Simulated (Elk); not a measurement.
**Ir: eigenvalues along the path**

```
Ir
1.0
     2.75138    0.00000    0.00000
    -1.37569    2.38276    0.00000
     0.00000    0.00000    4.46229
Ir
2
Direct
  0.66667 0.33333 0.75000
  0.33333 0.66667 0.25000
```

Atoms are numbered in the order listed.

Structure from Materials Project entry mp-2647032 (possibly hypothetical), not relaxed further.

Spin–orbit coupling is left out, though it moves levels of the heavy atoms by tenths of an eV or more.

The calculation used DFT, PBE, all-electron APW+lo, Dirac cores, scalar-relativistic bands (Elk 11.2.3 with local patches).

Numerical set-up: a Γ-centred 14×14×8 k mesh, Fermi–Dirac smearing of 0.0544 eV, R·Kmax = 8 on the mean sphere radius, lmax = 10, no spin polarisation; no run of a second program bears this one out, and levels, gaps and moments can depend on Elk's basis and start.

Path points, in fractions of the reciprocal vectors: Γ (0.000, 0.000, 0.000), M (0.500, 0.000, 0.000), K (0.333, 0.333, 0.000), A (0.000, 0.000, 0.500), L (0.500, 0.000, 0.500), H (0.333, 0.333, 0.500). Levels in eV from the Fermi level; bands 21 to 36, counted from the lowest band of the run. The gap is zero.

```
# k(1/Å) point b21 b22 b23 b24 b25 b26 b27 b28 b29 b30 b31 b32 b33 b34 b35 b36
0.000 Γ -10.91 -7.87 -3.78 -3.67 -3.67 -3.04 -3.04 -2.28 -2.28 -0.77 0.25 0.25 6.78 13.73 15.69 16.72
0.264 - -10.54 -7.54 -4.24 -3.35 -3.33 -3.17 -2.81 -2.75 -2.50 -1.97 0.39 2.11 6.72 14.39 16.17 17.29
0.527 - -9.51 -6.83 -4.73 -4.30 -3.70 -2.99 -2.54 -2.48 -2.46 -1.92 0.63 4.56 6.54 14.18 16.27 16.85
0.791 - -8.23 -6.70 -5.55 -4.53 -3.69 -3.48 -2.99 -1.22 -1.15 -0.73 0.82 6.41 7.00 10.71 14.25 14.66
1.055 - -7.42 -7.05 -6.34 -3.89 -3.82 -3.31 -3.05 0.13 0.49 0.74 0.91 6.86 7.05 9.07 12.06 13.41
1.318 M -7.27 -7.18 -6.61 -3.94 -3.42 -3.33 -2.86 0.69 0.94 1.09 2.85 4.26 7.98 10.00 10.79 11.12
1.509 - -7.07 -6.99 -6.59 -4.01 -3.56 -3.47 -2.82 0.67 0.76 0.82 3.05 4.41 8.29 9.53 10.36 11.96
1.699 - -6.56 -6.53 -6.51 -4.14 -4.09 -3.60 -2.68 0.17 0.57 0.57 3.57 4.47 7.94 9.30 11.31 12.55
1.889 - -6.54 -5.96 -5.87 -4.67 -4.19 -3.82 -2.46 -0.20 0.33 0.37 4.14 4.33 6.54 10.87 12.61 12.92
2.080 K -6.55 -5.64 -5.64 -4.92 -4.06 -4.06 -2.32 -0.04 -0.04 0.30 4.33 4.33 5.88 12.48 13.26 13.26
2.333 - -6.46 -6.07 -5.59 -5.11 -4.28 -3.64 -2.62 -0.71 0.38 0.56 3.31 5.44 6.99 9.75 11.89 14.19
2.587 - -6.85 -6.08 -5.70 -5.55 -4.23 -3.29 -3.10 -1.46 0.27 0.52 1.53 6.97 8.77 9.45 9.54 14.96
2.841 - -8.22 -6.05 -5.38 -5.29 -3.86 -3.74 -2.63 -2.18 -1.04 -0.34 0.59 6.48 6.91 12.09 12.57 15.63
3.095 - -9.59 -6.80 -4.84 -4.10 -3.60 -3.24 -2.79 -2.46 -2.27 -1.85 0.55 4.41 6.57 14.89 15.66 17.11
3.348 - -10.56 -7.56 -4.23 -3.37 -3.29 -3.23 -2.76 -2.69 -2.59 -1.90 0.37 2.02 6.72 14.35 16.14 17.25
3.602 Γ -10.91 -7.87 -3.78 -3.67 -3.67 -3.04 -3.04 -2.28 -2.28 -0.77 0.25 0.25 6.78 13.73 15.69 16.72
3.837 - -10.61 -7.86 -3.91 -3.78 -3.78 -3.19 -3.19 -1.93 -1.93 -1.80 0.25 0.25 8.28 13.22 15.95 16.77
4.071 - -9.78 -8.02 -4.20 -3.88 -3.88 -3.51 -3.51 -3.44 -1.20 -1.20 0.06 0.06 11.35 12.92 14.72 17.58
4.306 A -8.72 -8.72 -4.25 -4.25 -3.79 -3.79 -3.79 -3.79 -0.46 -0.46 -0.46 -0.46 13.13 13.13 15.45 15.45
4.526 - -8.47 -8.47 -4.53 -4.53 -3.76 -3.76 -3.61 -3.61 -0.48 -0.48 -0.35 -0.35 13.40 13.40 15.59 15.59
4.746 - -7.85 -7.85 -4.98 -4.98 -3.86 -3.86 -3.13 -3.13 -0.55 -0.55 -0.06 -0.06 13.74 13.74 15.82 15.82
4.965 - -7.30 -7.30 -5.24 -5.24 -3.76 -3.76 -2.53 -2.53 -0.47 -0.47 0.33 0.33 13.08 13.08 15.46 15.46
5.185 - -7.27 -7.27 -5.43 -5.43 -2.78 -2.78 -2.14 -2.14 -0.03 -0.03 0.76 0.76 11.09 11.09 15.14 15.14
5.405 - -7.44 -7.44 -5.65 -5.65 -2.05 -2.05 -1.47 -1.47 0.62 0.62 1.39 1.39 8.68 8.68 15.03 15.03
5.625 L -7.51 -7.51 -5.73 -5.73 -2.04 -2.04 -0.93 -0.93 0.93 0.93 1.96 1.96 7.38 7.38 15.02 15.02
5.815 - -7.35 -7.35 -5.62 -5.62 -2.54 -2.54 -1.02 -1.02 0.62 0.62 2.80 2.80 7.43 7.43 14.71 14.71
6.005 - -6.90 -6.90 -5.32 -5.32 -3.40 -3.40 -1.56 -1.56 0.52 0.52 4.26 4.26 7.52 7.52 12.77 12.77
6.196 - -6.37 -6.37 -5.09 -5.09 -3.97 -3.97 -2.12 -2.12 0.40 0.40 5.83 5.83 7.63 7.63 10.79 10.79
6.386 H -6.06 -6.06 -5.23 -5.23 -3.99 -3.99 -2.29 -2.29 0.30 0.30 6.94 6.94 7.53 7.53 9.63 9.63
6.640 - -6.40 -6.40 -4.98 -4.98 -4.02 -4.02 -2.40 -2.40 0.57 0.57 4.82 4.82 8.63 8.63 11.13 11.13
6.893 - -6.69 -6.69 -4.89 -4.89 -4.15 -4.15 -2.53 -2.53 0.78 0.78 2.15 2.15 10.74 10.74 13.39 13.39
7.147 - -6.92 -6.92 -5.10 -5.10 -4.30 -4.30 -2.40 -2.40 0.05 0.05 0.62 0.62 12.98 12.98 15.37 15.37
7.401 - -7.60 -7.60 -5.09 -5.09 -4.01 -4.01 -2.89 -2.89 -0.55 -0.55 0.09 0.09 13.77 13.77 16.06 16.06
7.655 - -8.39 -8.39 -4.61 -4.61 -3.77 -3.77 -3.55 -3.55 -0.50 -0.50 -0.31 -0.31 13.48 13.48 15.64 15.64
7.908 A -8.72 -8.72 -4.25 -4.25 -3.79 -3.79 -3.79 -3.79 -0.46 -0.46 -0.46 -0.46 13.13 13.13 15.45 15.45
```

Time and hardware: the Elk run behind this (2 atoms in its input) needed 2.8 min of wall time on one thread (processor not recorded).
